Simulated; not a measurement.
**BaIrO3 (database structure): how the settings move a single-point run**

Question: which choices in the input matter for BaIrO3 (database structure)?

Computed with an electronic-structure code (reference: DFT PBE, plane waves, PAW, scalar-relativistic, no spin polarisation, unless a step's input says otherwise).

## Step 1: The structure to begin with

It takes space group Pm-3m (No. 221, cubic). Conventional cell: a = 4.159 Å, b = 4.159 Å, c = 4.159 Å, α = 90.00°, β = 90.00°, γ = 90.00°. Ir (site symmetry m-3m) is surrounded by 6 O at 2.08 Å. Around Ba (site symmetry m-3m) lie 12 O at 2.94 Å. Around O (site symmetry 4/mmm) lie 2 Ir at 2.08 Å and 4 Ba at 2.94 Å.

As a file:

```xyz
5
Lattice="4.1591 0.0000 0.0000 0.0000 4.1591 0.0000 0.0000 0.0000 4.1591" Properties=species:S:1:pos:R:3 pbc="T T T"
Ir    0.0000    0.0000    0.0000
Ba    2.0795    2.0795    2.0795
O     2.0795    0.0000    0.0000
O     0.0000    2.0795    0.0000
O     0.0000    0.0000    2.0795
```

## Step 2: Reference

input.yaml

```yaml
crystal:
  lattice:
    - [4.159081, 0.0, 0.0]
    - [0.0, 4.159081, 0.0]
    - [0.0, 0.0, 4.159081]
  atoms:
    - { symbol: Ir, position: [0.0, 0.0, 0.0] }
    - { symbol: Ba, position: [0.5, 0.5, 0.5] }
    - { symbol: O, position: [0.5, 0.0, 0.0] }
    - { symbol: O, position: [0.0, 0.5, 0.0] }
    - { symbol: O, position: [0.0, 0.0, 0.5] }
  symmetry: { tolerance: 0.0003 }
kpoints:
  mp_grid: { grid: [4, 4, 4], shift: [0, 0, 0] }
magnetization:
  spin_polarized: false
scf:
  occupations: { method: fermi_dirac }
hamiltonian:
  pseudopotentials: { kind: paw }
  xc: pbe
basis:
  ecutwfc: 420
output:
  forces: true
  stress: true
  eigenvalues: true
  write_density: true
  write_potential: true
  elf: true
  volumetric_format: npy
```

On the command line:

```console
$ dft run input.yaml --threads 1 --pin off --max-ram 2560MiB --backend cpu --events-out ev --progress --plain --runs-dir out
```

The log of the run, shortened:

```text
Warning: RAYON_NUM_THREADS=1 ignored (pool sized by the plan → 1); use --threads N
[...]
Pseudopotentials: kind: paw
Pseudopotential: Ir, paw, valence charge 17, recommended cutoff 420 eV (normal), Ir.paw
Pseudopotential: Ba, paw, valence charge 10, recommended cutoff 420 eV (normal), Ba.paw
Pseudopotential: O, paw, valence charge 6, recommended cutoff 420 eV (normal), O.paw
Functional definition: PBE
[...]
Crystal: 5 atoms, lattice volume = 71.944 Å³
Basis set: ecut = 420 eV, 1365 PW (Γ), exchange–correlation on 60×60×60 points (8 copies of the dense FFT grid, shifted against one another)
Bands: 28, of which v1, the nominal top of the filled ones, is band 23 counted from 1 (22 counted from 0)
Symmetry: 48 space group operations
Space group: Pm-3m (ITA 221), of the structure as read, at distance tolerance 1.2e-3 Å
k-points: 10 of 64
[...]
SCF iter   1: F=—  HF=-19587.104035 eV  |F-HF|=—  |Δ(HF+E_count)|=         —  Δρ=6.52e-3  dr2=9.27e-3  ethr=1.77e-3  ⟨swp⟩=7.0  Hψ=1280  notcnv=0
[...]
SCF iter   7: F=-19587.101398 eV  HF=-19587.101398 eV  |F-HF|=4.57e-9  |Δ(HF+E_count)|=   9.45e-8  Δρ=3.93e-6  dr2=6.30e-9  ethr=2.22e-10  ⟨swp⟩=11.0  Hψ=2249  notcnv=0
[...]
SCF converged after 7 iterations
Free energy (F): -19587.101398 eV
[...]
E sigma→0 (E₀):  -19587.022522 eV
Entropy (-TS):   -0.157752 eV (-31.550 meV/atom)
Fermi energy:    11.906284 eV
[...]
--- Forces (eV/Å), atoms counted from 1 ---
  atom   1  Ir     0.00000000     0.00000000     0.00000000
  atom   2  Ba     0.00000000     0.00000000    -0.00000000
  atom   3  O      0.00000000    -0.00000000     0.00000000
  atom   4  O      0.00000000     0.00000000     0.00000000
  atom   5  O      0.00000000     0.00000000     0.00000000
[...]
--- Stress (GPa, compression-positive) ---
       -9.337600       0.000000       0.000000
       -0.000000      -9.337600       0.000000
        0.000000       0.000000      -9.337600
  P = ⅓ Tr σ = -9.3376 GPa (-93.376 kbar)
--- Band table (eV; the first three rows and the last of 10) ---
  k-point 0: bands = ["-81.3316", "-38.1583", "-38.1583", "-38.1583", "-14.4848", "-6.7839", "-6.0676", "-6.0676", "0.3609", "0.3609", "0.3609", "7.4854", "7.4854", "7.4854", "9.1226", "9.1226", "9.1226", "9.2973", "9.2973", "9.2973", "9.8449", "9.8449", "9.8449", "11.3662", "11.3662", [...]
[...]
```

It took 2.2 s on 1 thread of Arm Neoverse V1, shared host; peak memory 0.33 GiB.

## Step 3: Variant: occupations.method methfessel_paxton, occupations.width 0.01, xc pbesol

input.yaml, as its differences from that of step 2:

```diff
@@ -17,6 +17,6 @@
 scf:
-  occupations: { method: fermi_dirac }
+  occupations: { method: methfessel_paxton, width: 0.01 }
 hamiltonian:
   pseudopotentials: { kind: paw }
-  xc: pbe
+  xc: pbesol
 basis:
```

On the command line:

```console
$ dft run input.yaml --threads 1 --pin off --max-ram 2560MiB --backend cpu --events-out ev --progress --plain --runs-dir out
```

The log of the run, shortened:

```text
Warning: RAYON_NUM_THREADS=1 ignored (pool sized by the plan → 1); use --threads N
[...]
[... 4 set-up lines as earlier in the session ...]
Functional definition: PBEsol
[...]
Crystal: 5 atoms, lattice volume = 71.944 Å³
Basis set: ecut = 420 eV, 1365 PW (Γ), exchange–correlation on 60×60×60 points (8 copies of the dense FFT grid, shifted against one another)
Bands: 28, of which v1, the nominal top of the filled ones, is band 23 counted from 1 (22 counted from 0)
[... 2 set-up lines as earlier in the session ...]
k-points: 10 of 64
[...]
SCF converged after 6 iterations
Stability not checked: this state was not tested for a lower state beside it, because cold or Methfessel-Paxton smearing, or corrected tetrahedra, fill the levels in a way that the test cannot read (fill_not_monotonic; see scf.lower_state_search)
Free energy (F): -19344.057821 eV
[...]
E sigma→0 (E₀):  -19344.057693 eV
Entropy (-TS):   -0.000514 eV (-0.103 meV/atom)
Fermi energy:    11.740277 eV
[...]
--- Forces (eV/Å), atoms counted from 1 ---
  atom   1  Ir    -0.00000000     0.00000000     0.00000000
  atom   2  Ba     0.00000000     0.00000000    -0.00000000
  atom   3  O      0.00000000    -0.00000000     0.00000000
  atom   4  O      0.00000000    -0.00000000    -0.00000000
  atom   5  O      0.00000000     0.00000000    -0.00000000
[...]
--- Stress (GPa, compression-positive) ---
      -16.474031      -0.000000       0.000000
       -0.000000     -16.474031       0.000000
        0.000000       0.000000     -16.474031
  P = ⅓ Tr σ = -16.4740 GPa (-164.740 kbar)
--- Band table (eV; the first three rows and the last of 10) ---
[... band rows left out ...]
[...]
```

Wall time 2.4 s (1 thread of Arm Neoverse V1, shared host); peak memory 0.33 GiB.

A change of functional puts the total energy on another scale; the pressure goes from -9.3 to -16.5 GPa. The smearing changed too.

## Step 4: Changing settings: dispersion d4

input.yaml, as its differences from that of step 2:

```diff
@@ -21,2 +21,3 @@
   xc: pbe
+  dispersion: d4
 basis:
@@ -27,5 +28 @@
   eigenvalues: true
-  write_density: true
-  write_potential: true
-  elf: true
-  volumetric_format: npy
```

On the command line:

```console
$ dft run input.yaml --threads 1 --pin off --max-ram 2560MiB --backend cpu --events-out ev --progress --plain --runs-dir out
```

The log of the run, shortened:

```text
Warning: RAYON_NUM_THREADS=1 ignored (pool sized by the plan → 1); use --threads N
[...]
[... 5 set-up lines as earlier in the session ...]
[...]
Crystal: 5 atoms, lattice volume = 71.944 Å³
Basis set: ecut = 420 eV, 1365 PW (Γ), exchange–correlation on 60×60×60 points (8 copies of the dense FFT grid, shifted against one another)
Bands: 28, of which v1, the nominal top of the filled ones, is band 23 counted from 1 (22 counted from 0)
[... 2 set-up lines as earlier in the session ...]
k-points: 10 of 64
[...]
SCF iter   1: F=—  HF=-19588.386596 eV  |F-HF|=—  |Δ(HF+E_count)|=         —  Δρ=6.52e-3  dr2=9.27e-3  ethr=1.77e-3  ⟨swp⟩=7.0  Hψ=1280  notcnv=0
[...]
SCF iter   7: F=-19588.383958 eV  HF=-19588.383958 eV  |F-HF|=4.57e-9  |Δ(HF+E_count)|=   9.45e-8  Δρ=3.93e-6  dr2=6.31e-9  ethr=2.22e-10  ⟨swp⟩=7.2  Hψ=1433  notcnv=0
[...]
SCF converged after 7 iterations
Free energy (F): -19588.383958 eV
[...]
E sigma→0 (E₀):  -19588.305082 eV
Entropy (-TS):   -0.157752 eV (-31.550 meV/atom)
Fermi energy:    11.906284 eV
[...]
--- Forces (eV/Å), atoms counted from 1 ---
  atom   1  Ir    -0.00000000     0.00000000     0.00000000
  atom   2  Ba     0.00000000    -0.00000000    -0.00000000
  atom   3  O      0.00000000    -0.00000000     0.00000000
  atom   4  O      0.00000000     0.00000000    -0.00000000
  atom   5  O      0.00000000    -0.00000000     0.00000000
[...]
--- Stress (GPa, compression-positive) ---
      -12.074127      -0.000000       0.000000
       -0.000000     -12.074127       0.000000
        0.000000       0.000000     -12.074127
  P = ⅓ Tr σ = -12.0741 GPa (-120.741 kbar)
--- Band table (eV; the first three rows and the last of 10) ---
[... band rows left out ...]
[...]
```

Run time: 2 s. Hardware: 1 thread of Arm Neoverse V1, shared host; peak memory 0.32 GiB.

The energy moves by -256.5 meV/atom, nearly all of it the dispersion term itself (-256.5 meV/atom); that offset belongs to the model and is no gain or loss of stability; the pressure goes from -9.3 to -12.1 GPa.

## Step 5: Variant: eigensolver.kind davidson, pseudopotentials.source jth

input.yaml, as its differences from that of step 2:

```diff
@@ -18,4 +18,5 @@
   occupations: { method: fermi_dirac }
+  eigensolver: { kind: davidson }
 hamiltonian:
-  pseudopotentials: { kind: paw }
+  pseudopotentials: { kind: paw, source: jth }
   xc: pbe
```

On the command line:

```console
$ dft run input.yaml --threads 1 --pin off --max-ram 2560MiB --backend cpu --events-out ev --progress --plain --runs-dir out
```

The log of the run, shortened:

```text
Warning: basis.ecutwfc = 420 eV is below the records' recommended 1380 eV, and the density's cutoff is lower with it unless basis.ecutrho_ratio is high enough to keep the records' density cutoff: compare with a run at a higher cutoff
Warning: <dir> the checks of this Ir dataset prove no rule for summing its radial tables, as where they were carried onto another mesh than they were made on, and Gregory's rule is taken, under which a leading mesh point left out moves its sums only by what lay on the interval it spanned. [...]
Warning: <dir> the checks of this Ba dataset prove no rule for summing its radial tables, as where they were carried onto another mesh than they were made on, and Gregory's rule is taken, under which a leading mesh point left out moves its sums only by what lay on the interval it spanned. [...]
Warning: <dir> the checks of this O dataset prove no rule for summing its radial tables, as where they were carried onto another mesh than they were made on, and Gregory's rule is taken, under which a leading mesh point left out moves its sums only by what lay on the interval it spanned. [...]
Warning: RAYON_NUM_THREADS=1 ignored (pool sized by the plan → 1); use --threads N
[...]
[... 1 set-up line as earlier in the session ...]
Pseudopotential: Ir, paw, valence charge 15, recommended cutoff 720 eV (normal), Ir.paw
Pseudopotential: Ba, paw, valence charge 10, recommended cutoff 660 eV (normal), Ba.paw
Pseudopotential: O, paw, valence charge 6, recommended cutoff 1380 eV (normal), O.paw
[... 1 set-up line as earlier in the session ...]
[...]
Crystal: 5 atoms, lattice volume = 71.944 Å³
Basis set: ecut = 420 eV, 1365 PW (Γ), exchange–correlation on 60×60×60 points (8 copies of the dense FFT grid, shifted against one another)
Bands: 27, of which v1, the nominal top of the filled ones, is band 22 counted from 1 (21 counted from 0)
[... 2 set-up lines as earlier in the session ...]
k-points: 10 of 64
[...]
SCF iter   1: F=—  HF=-18798.405661 eV  |F-HF|=—  |Δ(HF+E_count)|=         —  Δρ=1.01e-1  dr2=1.19e1  ethr=1.00e-1  ⟨swp⟩=3.0  Hψ=991  notcnv=0
[...]
SCF iter   9: F=-18795.379708 eV  HF=-18795.379708 eV  |F-HF|=3.56e-8  |Δ(HF+E_count)|=   6.27e-7  Δρ=6.65e-6  dr2=4.36e-8  ethr=9.23e-10  ⟨swp⟩=3.5  Hψ=612  notcnv=0  defer=1
[...]
SCF converged after 9 iterations
Free energy (F): -18795.379708 eV
[...]
E sigma→0 (E₀):  -18795.299346 eV
Entropy (-TS):   -0.160724 eV (-32.145 meV/atom)
Fermi energy:    11.878088 eV
[...]
--- Forces (eV/Å), atoms counted from 1 ---
  atom   1  Ir    -0.00000000     0.00000000     0.00000000
  atom   2  Ba     0.00000000     0.00000000    -0.00000000
  atom   3  O     -0.00000000    -0.00000000     0.00000000
  atom   4  O      0.00000000     0.00000000     0.00000000
  atom   5  O      0.00000000    -0.00000000     0.00000000
[...]
--- Stress (GPa, compression-positive) ---
       -8.689331      -0.000000       0.000000
       -0.000000      -8.689331       0.000000
        0.000000       0.000000      -8.689331
  P = ⅓ Tr σ = -8.6893 GPa (-86.893 kbar)
--- Band table (eV; the first three rows and the last of 10) ---
[... band rows left out ...]
[...]
```

Run time: 2.2 s. Hardware: 1 thread of Arm Neoverse V1, shared host; peak memory 0.27 GiB.

Total energies don't compare across a change of potentials; the pressure goes from -9.3 to -8.7 GPa. The cutoff is far under what these potentials recommend, so these values carry a basis error that can be large.

## Step 6: Changing settings: n_extra_bands 2

input.yaml, as its differences from that of step 2:

```diff
@@ -18,2 +18,3 @@
   occupations: { method: fermi_dirac }
+  n_extra_bands: 2
 hamiltonian:
@@ -27,5 +28 @@
   eigenvalues: true
-  write_density: true
-  write_potential: true
-  elf: true
-  volumetric_format: npy
```

On the command line:

```console
$ dft run input.yaml --threads 1 --pin off --max-ram 2560MiB --backend cpu --events-out ev --progress --plain --runs-dir out
```

The log of the run, shortened:

```text
Warning: RAYON_NUM_THREADS=1 ignored (pool sized by the plan → 1); use --threads N
scf.n_extra_bands = 2 over 23 filled bands (N_el = 45.0): the run solves 25 bands
[...]
[... 5 set-up lines as earlier in the session ...]
[...]
Crystal: 5 atoms, lattice volume = 71.944 Å³
Basis set: ecut = 420 eV, 1365 PW (Γ), exchange–correlation on 60×60×60 points (8 copies of the dense FFT grid, shifted against one another)
Bands: 25, of which v1, the nominal top of the filled ones, is band 23 counted from 1 (22 counted from 0)
[... 2 set-up lines as earlier in the session ...]
[...]
SCF iter   6: F=-19587.101398 eV  HF=-19587.101398 eV  |F-HF|=1.34e-8  |Δ(HF+E_count)|=   1.35e-7  Δρ=7.84e-6  dr2=2.83e-8  ethr=2.22e-10  ⟨swp⟩=4.6  Hψ=1223  notcnv=0
[...]
SCF converged after 6 iterations
Free energy (F): -19587.101398 eV
[...]
E sigma→0 (E₀):  -19587.022523 eV
Entropy (-TS):   -0.157749 eV (-31.550 meV/atom)
Fermi energy:    11.906339 eV
[...]
--- Forces (eV/Å), atoms counted from 1 ---
  atom   1  Ir    -0.00000000     0.00000000    -0.00000000
  atom   2  Ba     0.00000000    -0.00000000    -0.00000000
  atom   3  O     -0.00000000    -0.00000000    -0.00000000
  atom   4  O      0.00000000    -0.00000000     0.00000000
  atom   5  O      0.00000000     0.00000000     0.00000000
[...]
--- Stress (GPa, compression-positive) ---
       -9.337561       0.000000       0.000000
        0.000000      -9.337561       0.000000
        0.000000       0.000000      -9.337561
  P = ⅓ Tr σ = -9.3376 GPa (-93.376 kbar)
--- Band table (eV; the first three rows and the last of 10) ---
[... band rows left out ...]
[...]
```

Run time: 1.8 s. Hardware: 1 thread of Arm Neoverse V1, shared host; peak memory 0.32 GiB.

Same state: the changed band count leaves the energy within 0.5 meV/atom.

## Step 7: Side by side

| run | ending | energy change | pressure (GPa) | gap (eV) | force (eV/Å) | cycles | time |
| --- | --- | --- | --- | --- | --- | --- | --- |
| reference | converged | 0 | -9.3 | 0.00 | 0.00 | 7 | 2.2 s |
| 1: occupations.method methfessel_paxton, occupations.width 0.01, xc pbesol | converged | not comparable | -16.5 | 0.00 | 0.00 | 6 | 2.4 s |
| 2: dispersion d4 | converged | -256.5 meV/atom (offset of the dispersion model) | -12.1 | 0.00 | 0.00 | 7 | 2 s |
| 3: eigensolver.kind davidson, pseudopotentials.source jth | converged | not comparable | -8.7 | 0.00 | 0.00 | 9 | 2.2 s |
| 4: n_extra_bands 2 | converged | 0.0 meV/atom | -9.3 | 0.00 | 0.00 | 6 | 1.8 s |

Times don't compare one to one where runs were asked for different outputs or read a saved state (see the inputs); cycles may leave out searches for a lower state.

Residual by cycle in the longest SCF loop of each run; runs are numbered as in the table. The quantity is the density residual dr2, in eV.

| cycle | reference | run 1 | run 2 | run 3 | run 4 |
| --- | --- | --- | --- | --- | --- |
| 1 | 0.00927 | 0.176 | 0.00927 | 11.9 | 0.0103 |
| 2 | 0.0031 | 0.0203 | 0.0031 | 2.24 | 0.00259 |
| 3 | 1.1e-4 | 8.4e-4 | 1.1e-4 | 0.432 | 9.6e-5 |
| 4 | 3.3e-5 | 3.8e-5 | 3.3e-5 | 0.0472 | 1.8e-5 |
| 5 | 8.8e-6 | 3.5e-6 | 8.8e-6 | 0.00207 | 1.2e-6 |
| 6 | 5.4e-7 | 9.5e-8 | 5.4e-7 | 1.0e-4 | 2.8e-8 |
| 7 | 6.3e-9 | - | 6.3e-9 | 7.2e-6 | - |
| 8 | - | - | - | 4.0e-7 | - |
| 9 | - | - | - | 4.4e-8 | - |

**Reading.** «n_extra_bands 2» leaves the energy as it was. Run 3 ran under the cutoff that the potentials recommend, as the log warns, so basis error is mixed into its values, and swamps them where the cutoff is far short. The reference leaves spin out although Ir can carry a moment, so its state need not be the lowest.

Caveats on the reference run: its mesh is coarse for a cell with so small a gap or none.
